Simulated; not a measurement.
Input and command of a plane-wave DFT calculation:

```yaml
crystal:
  lattice:
    - [5.8204947555, 0.0, 0.0]
    - [0.0, 6.6411603237, 0.0]
    - [0.0, 0.0, 6.4189694322]
  atoms:
    - { symbol: H, position: [0.4352841812, 0.3830707035, 0.6555606998] }
    - { symbol: H, position: [0.9352841812, 0.1169292965, 0.3444393002] }
    - { symbol: H, position: [0.0647158188, 0.6169292965, 0.1555606998] }
    - { symbol: H, position: [0.5647158188, 0.8830707035, 0.8444393002] }
    - { symbol: Br, position: [0.7402136145, 0.7408885489, 0.7498450628] }
    - { symbol: Br, position: [0.2597863855, 0.2408885489, 0.7501549372] }
    - { symbol: Br, position: [0.2402136145, 0.7591114511, 0.2501549372] }
    - { symbol: Br, position: [0.7597863855, 0.2591114511, 0.2498450628] }
basis:
  ecutwfc: 500
kpoints:
  mp_grid: { grid: [4, 4, 4] }
hamiltonian:
  xc: r2scan
scf:
  occupations: { method: gaussian, width: 0.02 }
output:
  forces: true
  stress: true
  eigenvalues: true
```

```bash
dft run input.yaml --threads 1 --pin off --max-ram 2560MiB --backend cpu --events-out ev --progress --plain --runs-dir out
```

Processor: Arm Neoverse V2, 1 thread, on a host shared with other jobs.

How long does it run, and how much memory does it take?

About 23 s on 1 thread of Arm Neoverse V2 (shared host), peak memory 0.83 GiB. It solves 24 bands at 27 k points (the mesh reduced by the symmetry that the task leaves, which can be less than the crystal's) with about 6279 plane waves, in 6 SCF iterations.
